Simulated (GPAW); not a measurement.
# PrZn (Pm-3m) in GPAW: convergence with k mesh

Aim: find how far k mesh must go before the results for PrZn settle, at PBE. This setting moves, with any that are tied to it; all else stays.

All numbers are computed with GPAW 26.7.0; they aren't measurements. Logs are shortened: lines on timing, memory, paths and dates and some standing lists are left out, and cuts for length are marked. The log counts tension as positive stress, the text compression.

## (1) The crystal as given

Symmetry: Pm-3m, No. 221, cubic system. The conventional cell has a = 3.692 Å, b = 3.692 Å, c = 3.692 Å, α = 90.00°, β = 90.00°, γ = 90.00°. Pr (site symmetry m-3m) is surrounded by 8 Zn at 3.20 Å. Around Zn (site symmetry m-3m) lie 8 Pr at 3.20 Å.

## (2) With k mesh 2 × 2 × 2

run.py

```python
from ase.dft.bandgap import bandgap
from ase.io import read, write
from ase.units import GPa
from gpaw import GPAW, PW

atoms = read('PrZn.xyz')
atoms.set_initial_magnetic_moments([2.0, 0.0])

calc = GPAW(mode=PW(800),
            xc='PBE',
            kpts={'size': (2, 2, 2), 'gamma': True},
            occupations={'name': 'fermi-dirac', 'width': 0.05},
            nbands=26,
            convergence={'density': 1e-05, 'energy': 1e-05},
            maxiter=100,
            txt='gpaw.txt')
atoms.calc = calc
energy = atoms.get_potential_energy()
forces = atoms.get_forces()
stress = atoms.get_stress()
calc.write('gs.gpw')
write('result.traj', atoms)
print(f'Energy: {energy:.6f} eV')
print('Forces (eV/A):')
print(forces.round(4))
print('Stress (GPa):', (stress / GPa).round(3))
print('Moments:', calc.get_magnetic_moments().round(3))
print('Fermi level:', round(calc.get_fermi_level(), 4), 'eV')
print(f'Gap: {bandgap(calc)[0]:.4f} eV, direct: {bandgap(calc, direct=True)[0]:.4f} eV')
```

PrZn.xyz

```xyz
2
Lattice="3.6920000000 0.0000000000 0.0000000000 0.0000000000 3.6920000000 0.0000000000 0.0000000000 0.0000000000 3.6920000000" Properties=species:S:1:pos:R:3 pbc="T T T"
Pr     0.0000000000      0.0000000000      0.0000000000
Zn     1.8460000000      1.8460000000      1.8460000000
```

Potentials or basis: GPAW PAW data sets (gpaw-data 1.2.1), pw.

Started as:

```console
OMP_NUM_THREADS=1 python run.py
```

gpaw.txt:

```text
__  _  _
 | _ |_)|_||  |
 |__||  | ||/\| - 26.7.0

Input parameters:
  mode=PW(ecut=800.0),
  convergence={'density': 1e-05, 'energy': 1e-05},
  kpts=MonkhorstPack(size=(2, 2, 2), gamma=True),
  maxiter=100,
  nbands=26,
  occupations=Occupations(name='fermi-dirac', width=0.05),
  xc=XC(name='PBE')

Diagonalizing LCAO Hamiltonian
Converting LCAO to pw mode
   .--------.
  /|        |
 * |        |
 | |   Zn   |
 | |        |
 | .--------.
 |/        /
 Pr-------*

Atoms  # Å, Bohr magnetons
|   | symbol |        x |        y |        z |    initial magnetic moments |
|---|--------|----------|----------|----------|-----------------------------|
| 0 |     Pr | 0.000000 | 0.000000 | 0.000000 | ( 0.0000,  0.0000,  2.0000) |
| 1 |     Zn | 1.846000 | 1.846000 | 1.846000 | ( 0.0000,  0.0000,  0.0000) |

Unit cell  # Å
| periodic |        x |        y |        z |  lengths |    angles |
|----------|----------|----------|----------|----------|-----------|
|      yes | 3.692000 | 0.000000 | 0.000000 | 3.692000 | 90.000000 |
|      yes | 0.000000 | 3.692000 | 0.000000 | 3.692000 | 90.000000 |
|      yes | 0.000000 | 0.000000 | 3.692000 | 3.692000 | 90.000000 |

Number of symmetries: 48
Symmetry operations  # r_c * U_cc + t_c -> r_c
|    | kind |            matrix            |
|----|------|------------------------------|
|  0 |  E   |  1, 0, 0,  0, 1, 0,  0, 0, 1 |
|  1 |  σ   |  1, 0, 0,  0, 1, 0,  0, 0,-1 |
|  2 |  σ   |  1, 0, 0,  0, 0, 1,  0, 1, 0 |
|  3 |  C4  |  1, 0, 0,  0, 0, 1,  0,-1, 0 |
|  4 |  C4  |  1, 0, 0,  0, 0,-1,  0, 1, 0 |
|  5 |  σ   |  1, 0, 0,  0, 0,-1,  0,-1, 0 |
|  6 |  σ   |  1, 0, 0,  0,-1, 0,  0, 0, 1 |
|  7 |  C2  |  1, 0, 0,  0,-1, 0,  0, 0,-1 |
[... 189 lines left out ...]
|iter:  20| |   -7.244464 | -4.08 | -1.94 |  +3.5728|
|iter:  21| |   -7.240524 | -4.08 | -2.02 |  +3.5526|
|iter:  22| |   -7.239229 | -4.66 | -2.20 |  +3.5395|
|iter:  23| |   -7.238125 | -4.40 | -2.38 |  +3.5188|
|iter:  24| |   -7.237591 | -4.88 | -2.79 |  +3.4992|
|iter:  25| |   -7.237703 | -6.21 | -3.35 |  +3.4999|
|iter:  26| |   -7.237743c| -6.37 | -3.84 |  +3.5005|
|iter:  27| |   -7.237736c| -7.78c| -4.54 |  +3.5000|
|iter:  28| |   -7.237737c| -8.88c| -5.03c|  +3.5000|

Converged in 28 steps
Energy contributions relative to reference atoms: (reference = -300220.873842)

Energy contributions:
  Kinetic:         -56.128129
  Coulomb:          47.949765
  Zero:              2.286821
  External:          0.000000
  Xc:               -1.283146
  Entropy:          -0.126095
  Spinorbit:         0.000000
  ----------------------------
  Free energy:      -7.300784
  Extrapolated:     -7.237737

dipole moment: (-23.205363, -23.205363, -23.205363)  # |e|*Ang

Total magnetic moment: (0.000000, 0.000000, 3.499958)

Local magnetic moments
|        x |        y |        z |
|----------|----------|----------|
| 0.000000 | 0.000000 | 2.347047 |  # Pr   0
| 0.000000 | 0.000000 | 0.045458 |  # Zn   1

Fermi level: 8.522
Eigenvalues  # (at kpt = [0.000, 0.000, 0.000])
| band index |      eig [eV] | occ [0-1] |      eig [eV] | occ [0-1] |
|------------|---------------|-----------|---------------|-----------|
|          0 |       -27.627 |     1.000 |       -26.341 |     1.000 |
|        ... |               |           |               |           |
|          5 |         1.244 |     1.000 |         1.306 |     1.000 |
|          6 |         1.426 |     1.000 |         1.450 |     1.000 |
|          7 |         1.426 |     1.000 |         1.450 |     1.000 |
|          8 |         1.426 |     1.000 |         1.450 |     1.000 |
|          9 |         1.878 |     1.000 |         2.429 |     1.000 |
|         10 |         7.779 |     1.000 |         9.254 |     0.000 |
|         11 |         7.779 |     1.000 |         9.254 |     0.000 |
|         12 |         8.511 |     0.557 |        10.091 |     0.000 |
|         13 |         8.511 |     0.557 |        10.091 |     0.000 |
|         14 |         8.511 |     0.557 |        10.091 |     0.000 |
|         15 |         8.556 |     0.337 |        10.091 |     0.000 |
|         16 |         8.556 |     0.337 |        10.105 |     0.000 |
|         17 |         8.556 |     0.337 |        10.105 |     0.000 |
|         18 |         8.724 |     0.017 |        10.105 |     0.000 |
|         19 |        13.127 |     0.000 |        13.767 |     0.000 |
|        ... |               |           |               |           |
|         25 |        16.880 |     0.000 |        17.995 |     0.000 |

No gap
No difference between direct/indirect transitions

Forces  # eV/Ang
|        x |       y |        z |
|----------|---------|----------|
|  0.00000 | 0.00000 |  0.00000 |  # Pr   0
| -0.00000 | 0.00000 | -0.00000 |  # Zn   1

Stress tensor  # eV/Ang^3
|         x |         y |        z |
|-----------|-----------|----------|
|  0.016102 | -0.000000 | 0.000000 |
| -0.000000 |  0.016102 | 0.000000 |
|  0.000000 |  0.000000 | 0.016102 |

# Writing to gs.gpw (mode='')
```

Run time: 38 s. Hardware: 1 thread of Arm Neoverse V1, shared host; peak memory 0.19 GiB.

Results:

```
Free energy            : -7.3008 eV
Pressure               : -2.6 GPa
Band gap on the k mesh : none (metal or under the smearing width)
Net moment             : 3.50 μB per cell
Site moments           : Pr +2.35; Zn +0.05 μB
```

## (3) With k mesh 3 × 3 × 3

run.py, as its differences from that of step 2:

```diff
@@ -10,3 +10,3 @@
             xc='PBE',
-            kpts={'size': (2, 2, 2), 'gamma': True},
+            kpts={'size': (3, 3, 3), 'gamma': True},
             occupations={'name': 'fermi-dirac', 'width': 0.05},
```

PrZn.xyz is that of step 2.

Potentials or basis: GPAW PAW data sets (gpaw-data 1.2.1), pw.

Started as:

```console
OMP_NUM_THREADS=1 python run.py
```

Run time: 26 s. Hardware: 1 thread of Arm Neoverse V1, shared host; peak memory 0.19 GiB.

Results:

* Free energy: -6.9806 eV
* Pressure: -2.5 GPa
* Band gap on the k mesh: none (metal or under the smearing width)
* Net moment: 2.48 μB per cell
* Site moments: Pr +2.11; Zn +0.00 μB

## (4) With k mesh 4 × 4 × 4

run.py, as its differences from that of step 3:

```diff
@@ -10,3 +10,3 @@
             xc='PBE',
-            kpts={'size': (3, 3, 3), 'gamma': True},
+            kpts={'size': (4, 4, 4), 'gamma': True},
             occupations={'name': 'fermi-dirac', 'width': 0.05},
```

PrZn.xyz is that of step 3.

Started as:

```console
OMP_NUM_THREADS=1 python run.py
```

It took 55 s on 1 thread of Arm Neoverse V1, shared host; peak memory 0.21 GiB.

Results (log left out):

| Item | Value |
| --- | --- |
| Free energy | -6.8081 eV |
| Pressure | -1.5 GPa |
| Band gap on the k mesh | none (metal or under the smearing width) |
| Net moment | 2.50 μB per cell |
| Site moments | Pr +2.11; Zn +0.01 μB |

## (5) With k mesh 5 × 5 × 5

run.py, as its differences from that of step 4:

```diff
@@ -10,3 +10,3 @@
             xc='PBE',
-            kpts={'size': (4, 4, 4), 'gamma': True},
+            kpts={'size': (5, 5, 5), 'gamma': True},
             occupations={'name': 'fermi-dirac', 'width': 0.05},
```

PrZn.xyz is that of step 4.

Started as:

```console
OMP_NUM_THREADS=1 python run.py
```

Wall time 58 s (1 thread of Arm Neoverse V1, shared host); peak memory 0.21 GiB.

Results (log left out):

| Property | Result |
| --- | --- |
| Free energy | -6.7841 eV |
| Pressure | -1.1 GPa |
| Band gap on the k mesh | none (metal or under the smearing width) |
| Net moment | 2.56 μB per cell |
| Site moments | Pr +2.11; Zn +0.02 μB |

## (6) With k mesh 6 × 6 × 6

run.py, as its differences from that of step 5:

```diff
@@ -10,3 +10,3 @@
             xc='PBE',
-            kpts={'size': (5, 5, 5), 'gamma': True},
+            kpts={'size': (6, 6, 6), 'gamma': True},
             occupations={'name': 'fermi-dirac', 'width': 0.05},
```

PrZn.xyz is that of step 5.

Potentials or basis: GPAW PAW data sets (gpaw-data 1.2.1), pw.

Started as:

```console
OMP_NUM_THREADS=1 python run.py
```

Run time: 1.7 min. Hardware: 1 thread of Arm Neoverse V1, shared host; peak memory 0.24 GiB.

It converged, with:

```
Free energy            : -6.8019 eV
Pressure               : -0.8 GPa
Band gap on the k mesh : none (metal or under the smearing width)
Net moment             : 2.66 μB per cell
Site moments           : Pr +2.15; Zn +0.02 μB
```

## (7) With k mesh 7 × 7 × 7

run.py, as its differences from that of step 6:

```diff
@@ -10,3 +10,3 @@
             xc='PBE',
-            kpts={'size': (6, 6, 6), 'gamma': True},
+            kpts={'size': (7, 7, 7), 'gamma': True},
             occupations={'name': 'fermi-dirac', 'width': 0.05},
```

PrZn.xyz is that of step 6.

Started as:

```console
OMP_NUM_THREADS=1 python run.py
```

It took 1.7 min on 1 thread of Arm Neoverse V1, shared host; peak memory 0.24 GiB.

The run converged. Its results:

| Item | Value |
| --- | --- |
| Free energy | -6.7904 eV |
| Pressure | -0.8 GPa |
| Band gap on the k mesh | none (metal or under the smearing width) |
| Net moment | 2.52 μB per cell |
| Site moments | Pr +2.10; Zn +0.01 μB |

## (8) With k mesh 8 × 8 × 8

run.py, as its differences from that of step 7:

```diff
@@ -10,3 +10,3 @@
             xc='PBE',
-            kpts={'size': (7, 7, 7), 'gamma': True},
+            kpts={'size': (8, 8, 8), 'gamma': True},
             occupations={'name': 'fermi-dirac', 'width': 0.05},
```

PrZn.xyz is that of step 7.

Started as:

```console
OMP_NUM_THREADS=1 python run.py
```

It took 2.7 min on 1 thread of Arm Neoverse V1, shared host; peak memory 0.28 GiB.

The run converged. Its results:

```
Free energy            : -6.7899 eV
Pressure               : -0.8 GPa
Band gap on the k mesh : none (metal or under the smearing width)
Net moment             : 2.61 μB per cell
Site moments           : Pr +2.13; Zn +0.02 μB
```

## (9) With k mesh 10 × 10 × 10

run.py, as its differences from that of step 8:

```diff
@@ -10,3 +10,3 @@
             xc='PBE',
-            kpts={'size': (8, 8, 8), 'gamma': True},
+            kpts={'size': (10, 10, 10), 'gamma': True},
             occupations={'name': 'fermi-dirac', 'width': 0.05},
```

PrZn.xyz is that of step 8.

Potentials or basis: GPAW PAW data sets (gpaw-data 1.2.1), pw.

Started as:

```console
OMP_NUM_THREADS=1 python run.py
```

It took 3.9 min on 1 thread of Arm Neoverse V1, shared host; peak memory 0.34 GiB.

The run converged. Its results:

```
Free energy            : -6.7981 eV
Pressure               : -0.9 GPa
Band gap on the k mesh : none (metal or under the smearing width)
Net moment             : 2.63 μB per cell
Site moments           : Pr +2.14; Zn +0.02 μB
```

## (10) Result

| k mesh | energy less the tightest run, at zero smearing (meV/atom) | pressure (GPa) | largest site moment (μB) | SCF cycles | CPU time (s) | peak memory (GiB) |
| --- | --- | --- | --- | --- | --- | --- |
| 2 × 2 × 2 | -253.19 | -2.58 | 2.35 | 28 | 38 | 0.19 |
| 3 × 3 × 3 | -90.46 | -2.45 | 2.11 | 19 | 26 | 0.19 |
| 4 × 4 × 4 | -3.80 | -1.48 | 2.11 | 22 | 55 | 0.21 |
| 5 × 5 × 5 | 8.38 | -1.15 | 2.11 | 23 | 58 | 0.21 |
| 6 × 6 × 6 | -1.90 | -0.82 | 2.15 | 22 | 100 | 0.24 |
| 7 × 7 × 7 | 4.80 | -0.84 | 2.10 | 22 | 100 | 0.24 |
| 8 × 8 × 8 | 4.99 | -0.82 | 2.13 | 22 | 160 | 0.28 |
| 10 × 10 × 10 | 0.00 | -0.93 | 2.14 | 20 | 230 | 0.34 |

Against the tightest run, the largest site moment stays within 0.02 μB from 8 × 8 × 8 on. Not settled before the last step: the energy (to 1 meV/atom), the pressure (to 0.1 GPa). Meshes of other sizes hit other points, so gaps and Fermi surfaces needn't settle smoothly. The tightest run that finished is the yardstick and may itself not be fully converged.

Caveats: one-centre terms of the f shell are cut off; the magnetic or orbital state may not be the lowest; spin-orbit coupling is left out, which moves the levels of the heavy elements; without U or exact exchange the f levels are misplaced, which can close gaps and shift moments and volumes.
